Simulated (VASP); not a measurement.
# C (Fd-3m) in VASP: settings compared, part 2 of 2

VASP 6.6.1. The steps go on from the part before.

### 5 Single point, LDA (grid = ENCUT=400 dk=1.6 cell=3x3x2 ISMEAR=0 SIGMA=0.05 LREAL=Auto EDIFF=1e-06)

INCAR

```
SYSTEM = C
PREC = Accurate
ENCUT = 400
EDIFF = 1E-6
ISMEAR = 0
SIGMA = 0.05
LREAL = Auto
LASPH = .TRUE.
NELM = 120
ALGO = Fast
ISIF = 2
LWAVE = .FALSE.
LCHARG = .FALSE.
GGA = CA
NBANDS = 83
NCORE = 2
KPAR = 1
```

KPOINTS

```
regular mesh
0
G
  1 1 1
  0 0 0
```

POSCAR

```
C
1.0
    0.0000000000      5.3501100000      5.3501100000
    5.3501100000      0.0000000000      5.3501100000
    3.5667400000      3.5667400000      0.0000000000
C
36
Direct
    0.2500000000      0.2500000000      0.3750000000
    0.2500000000      0.2500000000      0.8750000000
    0.2500000000      0.5833333333      0.3750000000
    0.2500000000      0.5833333333      0.8750000000
    0.2500000000      0.9166666667      0.3750000000
    0.2500000000      0.9166666667      0.8750000000
    0.5833333333      0.2500000000      0.3750000000
    0.5833333333      0.2500000000      0.8750000000
    0.5833333333      0.5833333333      0.3750000000
    0.5833333333      0.5833333333      0.8750000000
    0.5833333333      0.9166666667      0.3750000000
    0.5833333333      0.9166666667      0.8750000000
    0.9166666667      0.2500000000      0.3750000000
    0.9166666667      0.2500000000      0.8750000000
    0.9166666667      0.5833333333      0.3750000000
    0.9166666667      0.5833333333      0.8750000000
    0.9166666667      0.9166666667      0.3750000000
    0.9166666667      0.9166666667      0.8750000000
    0.1666666667      0.1666666667      0.2500000000
    0.1666666667      0.1666666667      0.7500000000
    0.1666666667      0.5000000000      0.2500000000
    0.1666666667      0.5000000000      0.7500000000
    0.1666666667      0.8333333333      0.2500000000
    0.1666666667      0.8333333333      0.7500000000
    0.5000000000      0.1666666667      0.2500000000
    0.5000000000      0.1666666667      0.7500000000
    0.5000000000      0.5000000000      0.2500000000
    0.5000000000      0.5000000000      0.7500000000
    0.5000000000      0.8333333333      0.2500000000
    0.5000000000      0.8333333333      0.7500000000
    0.8333333333      0.1666666667      0.2500000000
    0.8333333333      0.1666666667      0.7500000000
    0.8333333333      0.5000000000      0.2500000000
    0.8333333333      0.5000000000      0.7500000000
    0.8333333333      0.8333333333      0.2500000000
    0.8333333333      0.8333333333      0.7500000000
```

Potentials or basis: VASP PAW LDA potentials, release 64 (C).

Started as:

```bash
cat potpaw_LDA.64/C/POTCAR > POTCAR
mpirun -np 4 vasp_std > vasp.out
```

OUTCAR:

```text
SYSTEM = C
   PREC = Accurate
   ENCUT = 400
   EDIFF = 1E-6
   ISMEAR = 0
   LREAL = Auto
   LASPH = .TRUE.
   NELM = 120
   ISIF = 2
   GGA = CA

 Found      1 irreducible k-points:

 Following reciprocal coordinates:
            Coordinates               Weight
  0.000000  0.000000  0.000000      1.000000
   k-points           NKPTS =      1   k-points in BZ     NKDIM =      1   number of bands    NBANDS=     84
   number of dos      NEDOS =    301   number of ions     NIONS =     36
   total plane-waves  NPLWV =  90000
   dimension x,y,z NGX =    50 NGY =   50 NGZ =   36
   dimension x,y,z NGXF=   100 NGYF=  100 NGZF=   72
   ions per type =              36
   NGX,Y,Z   is equivalent  to a cutoff of  10.99, 10.99, 11.86 a.u.
   NGXF,Y,Z  is equivalent  to a cutoff of  21.97, 21.97, 23.73 a.u.
 SYSTEM =  C
   PREC   = accura    normal or accurate (medium, high low for compatibility)
   ISTART =      0    job   : 0-new  1-cont  2-samecut
   ICHARG =      2    charge: 1-file 2-atom 10-const
   ISPIN  =      1    spin polarized calculation?
   LNONCOLLINEAR =      F non collinear calculations
   LSORBIT =      F    spin-orbit coupling
   LASPH  =      T    aspherical Exc in radial PAW
[... 59 lines left out ...]

 k-point     1 :       0.0000    0.0000    0.0000
  band No.  band energies     occupation
      1     -11.5424      2.00000
      2      -8.5200      2.00000
      3      -8.5200      2.00000
      4      -8.5200      2.00000
      5      -8.5200      2.00000
      6      -7.5174      2.00000
[... 76 lines left out ...]
     83      16.0274      0.00000
     84      17.9079      0.00000

------------------------ aborting loop because EDIFF is reached ----------------------------------------

  FORCE on cell =-STRESS in cart. coord.  units (eV):
  Direction    XX          YY          ZZ          XY          YZ          ZX
  --------------------------------------------------------------------------------------
  -------------------------------------------------------------------------------------
  Total       -3.9234920     -3.9234920    -26.0639286     16.0353419      0.4843715      0.4843713
  in kB      -30.7862284    -30.7862284   -204.5142570    125.8235503      3.8006884      3.8006870
  external PRESSURE =     -88.6955712 kB  Pullay stress =       0.0000000 kB

 VOLUME and BASIS-vectors are now :
 -----------------------------------------------------------------------------
  energy-cutoff  :      400.00
  volume of cell :      204.19
      direct lattice vectors                 reciprocal lattice vectors
     0.000000000  5.350110000  5.350110000    -0.093456022  0.093456022  0.093456022
     5.350110000  0.000000000  5.350110000     0.093456022 -0.093456022  0.093456022
     3.566740000  3.566740000  0.000000000     0.140184034  0.140184034 -0.140184034

 POSITION                                       TOTAL-FORCE (eV/Angst)
 -----------------------------------------------------------------------------------
      2.67505      2.67505      2.67505        -0.083446     -0.083446      0.084410
      4.45843      4.45843      2.67505        -0.083446     -0.083446      0.084410
      4.45842      2.67505      4.45842        -0.083446     -0.083446      0.084410
      6.24179      4.45843      4.45842        -0.083446     -0.083446      0.084410
      6.24180      2.67505      6.24180        -0.083446     -0.083446      0.084410
      8.02517      4.45843      6.24180        -0.083446     -0.083446      0.084410
[... 28 lines left out ...]
      5.35011      5.35011      8.91685         0.083446      0.083446     -0.084410
      7.13348      7.13348      8.91685         0.083446      0.083446     -0.084410
 -----------------------------------------------------------------------------------
    total drift:                                0.000002      0.000002      0.000003

  FREE ENERGIE OF THE ION-ELECTRON SYSTEM (eV)
  ---------------------------------------------------
  free  energy   TOTEN  =      -349.9518685038 eV

  energy  without entropy=     -349.9518685038  energy(sigma->0) =     -349.95186850
```

stdout:

```text
POSCAR found type information on POSCAR C
 POSCAR found :  1 types and      36 ions
 scaLAPACK will be used
 LDA part: xc-table for (Slater(with rela. corr.)+CA(PZ))
 , standard interpolation
 -----------------------------------------------------------------------------
|                                                                             |
|           W    W    AA    RRRRR   N    N  II  N    N   GGGG   !!!           |
|           W    W   A  A   R    R  NN   N  II  NN   N  G    G  !!!           |
|           W    W  A    A  R    R  N N  N  II  N N  N  G       !!!           |
|           W WW W  AAAAAA  RRRRR   N  N N  II  N  N N  G  GGG   !            |
|           WW  WW  A    A  R   R   N   NN  II  N   NN  G    G                |
|           W    W  A    A  R    R  N    N  II  N    N   GGGG   !!!           |
|                                                                             |
|     The number of bands has been changed from the values supplied in        |
|     The orbitals not found in the WAVECAR file will be initialized with     |
|     random numbers, which is usually adequate. For correlated               |
|     calculations, however, you should redo the groundstate calculation.     |
|     I found NBANDS = 83. Now, NBANDS = 84.                                  |
|                                                                             |
 -----------------------------------------------------------------------------

 POSCAR, INCAR and KPOINTS ok, starting setup
 FFT: planning ... GRIDC
 FFT: planning ... GRID_SOFT
 FFT: planning ... GRID
 WAVECAR not read
 entering main loop
```

Run time: 6.5 s. Hardware: 4 MPI ranks of Intel Xeon 6975P-C (Granite Rapids), shared host; peak memory 0.15 GiB.

These settings aren't checked as converged: the numbers below hold their error.

What came out:

| Property | Result |
| --- | --- |
| Free energy | -349.9519 eV |
| Band gap on the k mesh | 4.03 eV |

Caveat: the k mesh is coarse (spacing up to 1.53 Å⁻¹), so the values aren't converged; the cutoff is under 1.25 times the usual one of these potentials, so pressure, stress and relaxed cells hold a basis-set (Pulay) error; the result breaks the symmetry of the cell; an odd mesh through Γ misses points on the zone boundary, where band edges often lie; the run breaks the cell's symmetry a little.

### 6 Single point, LDA (grid = ENCUT=400 dk=0.6 cell=3x3x2 ISMEAR=0 SIGMA=0.05 LREAL=Auto EDIFF=1e-06)

INCAR: that of step 5 with these lines changed.

```diff
@@ -15,3 +15,3 @@
 NBANDS = 83
-NCORE = 2
-KPAR = 1
+NCORE = 1
+KPAR = 2
```

KPOINTS

```
regular mesh
0
G
  2 2 3
  0 0 0
```

POSCAR is that of step 5.

Potentials or basis: VASP PAW LDA potentials, release 64 (C).

Started as:

```bash
cat potpaw_LDA.64/C/POTCAR > POTCAR
mpirun -np 4 vasp_std > vasp.out
```

OUTCAR:

```text
SYSTEM = C
   PREC = Accurate
   ENCUT = 400
   EDIFF = 1E-6
   ISMEAR = 0
   LREAL = Auto
   LASPH = .TRUE.
   NELM = 120
   ISIF = 2
   GGA = CA

 Found      6 irreducible k-points:

 Following reciprocal coordinates:
            Coordinates               Weight
  0.000000  0.000000  0.000000      1.000000
  0.500000  0.000000  0.000000      2.000000
  0.500000  0.500000  0.000000      1.000000
  0.000000  0.000000  0.333333      2.000000
  0.500000  0.000000  0.333333      4.000000
  0.500000  0.500000  0.333333      2.000000
   k-points           NKPTS =      6   k-points in BZ     NKDIM =      6   number of bands    NBANDS=     84
   number of dos      NEDOS =    301   number of ions     NIONS =     36
   total plane-waves  NPLWV =  90000
   dimension x,y,z NGX =    50 NGY =   50 NGZ =   36
   dimension x,y,z NGXF=   100 NGYF=  100 NGZF=   72
   ions per type =              36
   NGX,Y,Z   is equivalent  to a cutoff of  10.99, 10.99, 11.86 a.u.
   NGXF,Y,Z  is equivalent  to a cutoff of  21.97, 21.97, 23.73 a.u.
 SYSTEM =  C
   PREC   = accura    normal or accurate (medium, high low for compatibility)
   ISTART =      0    job   : 0-new  1-cont  2-samecut
   ICHARG =      2    charge: 1-file 2-atom 10-const
   ISPIN  =      1    spin polarized calculation?
   LNONCOLLINEAR =      F non collinear calculations
   LSORBIT =      F    spin-orbit coupling
   LASPH  =      T    aspherical Exc in radial PAW
   ENCUT  =  400.0 eV  29.40 Ry    5.42 a.u.  12.34 12.34  8.23*2*pi/ulx,y,z
   NELM   =    120;   NELMIN=  2; NELMDL= -5     # of ELM steps
   EDIFF  = 0.1E-05   stopping-criterion for ELM
   LREAL  =      T    real-space projection
   EDIFFG = 0.1E-04   stopping-criterion for IOM
   NSW    =      0    number of steps for IOM
   IBRION =     -1    ionic relax: 0-MD 1-quasi-New 2-CG
   NFREE  =      0    steps in history (QN), initial steepest desc. (CG)
   ISIF   =      2    stress and relaxation
   ISYM   =      2    0-nonsym 1-usesym 2-fastsym
   POTIM  = 0.5000    time-step for ionic-motion
   TEBEG  =    0.0;   TEEND  =   0.0 temperature during run
   PSTRESS=    0.0 pullay stress
   NELECT =     144.0000    total number of electrons
   NUPDOWN=      -1.0000    fix difference up-down
   EMIN   =  10.00;   EMAX   =-10.00  energy-range for DOS
   EFERMI =   0.00;   METHOD = LEGACY
   ISMEAR =     0;   SIGMA  =   0.05  broadening in eV -4-tet -1-fermi 0-gaus
   EFERMI_NEDOS =   21; number of points for ismear=-14 and -15
   IALGO  =     68    algorithm
   IMIX   =      4    mixing-type and parameters
     AMIX     =   0.40;   BMIX     =  1.00
     AMIX_MAG =   1.60;   BMIX_MAG =  1.00
  volume/ion in A,a.u.               =       5.67        38.28
  Fermi-wavevector in a.u.,A,eV,Ry     =   1.457203  2.753714 28.891161  2.123440
  Thomas-Fermi vector in A             =   2.574032
   LORBIT       =      0    0 simple, 1 ext, 2 COOP (PROOUT), +10 PAW based schemes
   GGA     = CA    functional components
   LHFCALC =     F    Hartree Fock is set to
   AEXX    =    0.0000 exact exchange contribution
   IVDW    =     0    specifies the selected vdW correction
   LEPSILON=     F    determine dielectric tensor
   LRPA    =     F    only Hartree local field effects (RPA)
 non-spin polarized calculation
 RMM-DIIS sequential band-by-band and
 Gauss-broadening in eV      SIGMA  =   0.05
  energy-cutoff  :      400.00
  volume of cell :      204.19
 maximum number of plane-waves:      3728
 NGX is ok and might be reduce to    50
   NGX = 25   NGY = 25   NGZ = 17

 number of electron     144.0000012 magnetization

 Free energy of the ion-electron system (eV)
  ---------------------------------------------------
  ext. energy  EPLUGINS =         0.00000000
  ---------------------------------------------------
  free energy    TOTEN  =      -364.26672550 eV

  energy without entropy =     -364.26672550  energy(sigma->0) =     -364.26672550

 E-fermi :  10.0420     XC(G=0): -13.4991

 val. band max:        9.7469029531   @ k =   0.0000   0.0000   0.0000
 cond. band min:      13.8507823071   @ k =   0.0000   0.0000   0.0000
 fundamental gap:      4.1038793540
 Fermi energy:        10.0419670910

 k-point     1 :       0.0000    0.0000    0.0000
  band No.  band energies     occupation
      1     -11.5967      2.00000
      2      -8.5787      2.00000
      3      -8.5787      2.00000
      4      -8.5787      2.00000
      5      -8.5787      2.00000
      6      -7.5779      2.00000
[... 511 lines left out ...]
     83      17.3887      0.00000
     84      17.4728      0.00000

------------------------ aborting loop because EDIFF is reached ----------------------------------------

  FORCE on cell =-STRESS in cart. coord.  units (eV):
  Direction    XX          YY          ZZ          XY          YZ          ZX
  --------------------------------------------------------------------------------------
  -------------------------------------------------------------------------------------
  Total      -19.7701969    -19.7701969    -19.7687151     -0.0018077      0.0013158      0.0013158
  in kB     -155.1296120   -155.1296120   -155.1179852     -0.0141841      0.0103243      0.0103244
  external PRESSURE =    -155.1257364 kB  Pullay stress =       0.0000000 kB

 VOLUME and BASIS-vectors are now :
 -----------------------------------------------------------------------------
  energy-cutoff  :      400.00
  volume of cell :      204.19
      direct lattice vectors                 reciprocal lattice vectors
     0.000000000  5.350110000  5.350110000    -0.093456022  0.093456022  0.093456022
     5.350110000  0.000000000  5.350110000     0.093456022 -0.093456022  0.093456022
     3.566740000  3.566740000  0.000000000     0.140184034  0.140184034 -0.140184034

 POSITION                                       TOTAL-FORCE (eV/Angst)
 -----------------------------------------------------------------------------------
      2.67505      2.67505      2.67505         0.000018      0.000018     -0.000009
      4.45843      4.45843      2.67505         0.000018      0.000018     -0.000009
      4.45842      2.67505      4.45842         0.000018      0.000018     -0.000009
      6.24179      4.45843      4.45842         0.000018      0.000018     -0.000009
      6.24180      2.67505      6.24180         0.000018      0.000018     -0.000009
      8.02517      4.45843      6.24180         0.000018      0.000018     -0.000009
[... 28 lines left out ...]
      5.35011      5.35011      8.91685        -0.000018     -0.000018      0.000009
      7.13348      7.13348      8.91685        -0.000018     -0.000018      0.000009
 -----------------------------------------------------------------------------------
    total drift:                                0.000002      0.000002      0.000003

  FREE ENERGIE OF THE ION-ELECTRON SYSTEM (eV)
  ---------------------------------------------------
  free  energy   TOTEN  =      -364.2667254950 eV

  energy  without entropy=     -364.2667254950  energy(sigma->0) =     -364.26672550
```

OSZICAR:

```text
N       E                     dE             d eps       ncg     rms          rms(c)
DAV:   1     0.405480773455E+03    0.40548E+03   -0.66522E+04  1008   0.136E+03
DAV:   2    -0.344776030039E+03   -0.75026E+03   -0.72531E+03  1248   0.283E+02
DAV:   3    -0.377759981927E+03   -0.32984E+02   -0.32759E+02  1160   0.629E+01
DAV:   4    -0.378559432291E+03   -0.79945E+00   -0.79725E+00  1192   0.983E+00
DAV:   5    -0.378577400191E+03   -0.17968E-01   -0.17954E-01  1144   0.149E+00    0.244E+01
RMM:   6    -0.367948116899E+03    0.10629E+02   -0.75024E+00  1034   0.896E+00    0.143E+01
RMM:   7    -0.364220049609E+03    0.37281E+01   -0.12721E+01  1082   0.119E+01    0.289E+00
RMM:   8    -0.364267134776E+03   -0.47085E-01   -0.81280E-01  1092   0.361E+00    0.860E-01
RMM:   9    -0.364264242124E+03    0.28927E-02   -0.23260E-01  1138   0.161E+00    0.274E-01
RMM:  10    -0.364265933788E+03   -0.16917E-02   -0.34805E-02  1126   0.686E-01    0.124E-01
RMM:  11    -0.364266482862E+03   -0.54907E-03   -0.11322E-02  1167   0.332E-01    0.268E-02
RMM:  12    -0.364266652017E+03   -0.16915E-03   -0.18959E-03  1179   0.149E-01    0.129E-02
RMM:  13    -0.364266714572E+03   -0.62555E-04   -0.60565E-04  1157   0.677E-02    0.101E-02
RMM:  14    -0.364266723274E+03   -0.87018E-05   -0.90404E-05  1119   0.290E-02    0.335E-03
RMM:  15    -0.364266725171E+03   -0.18970E-05   -0.21726E-05   975   0.126E-02    0.829E-04
RMM:  16    -0.364266725495E+03   -0.32422E-06   -0.34617E-06   773   0.562E-03
   1 F= -.36426673E+03 E0= -.36426673E+03  d E =-.529474E-17
```

stdout:

```text
POSCAR found type information on POSCAR C
 POSCAR found :  1 types and      36 ions
 scaLAPACK will be used
 LDA part: xc-table for (Slater(with rela. corr.)+CA(PZ))
 , standard interpolation
 -----------------------------------------------------------------------------
|                                                                             |
[... 31 lines left out ...]
|                                                                             |
 -----------------------------------------------------------------------------

 POSCAR, INCAR and KPOINTS ok, starting setup
 FFT: planning ... GRIDC
 FFT: planning ... GRID_SOFT
 FFT: planning ... GRID
 WAVECAR not read
 entering main loop
```

It took 43 s on 4 MPI ranks of Intel Xeon 6975P-C (Granite Rapids), shared host; peak memory 0.21 GiB.

These settings aren't checked as converged: the numbers below hold their error.

What came out:

```
Free energy            : -364.2667 eV
Band gap on the k mesh : 4.10 eV
```

Caveat: the k mesh is coarse (spacing up to 0.51 Å⁻¹), so the values aren't converged; the cutoff is under 1.25 times the usual one of these potentials, so pressure, stress and relaxed cells hold a basis-set (Pulay) error; an odd mesh through Γ misses points on the zone boundary, where band edges often lie.
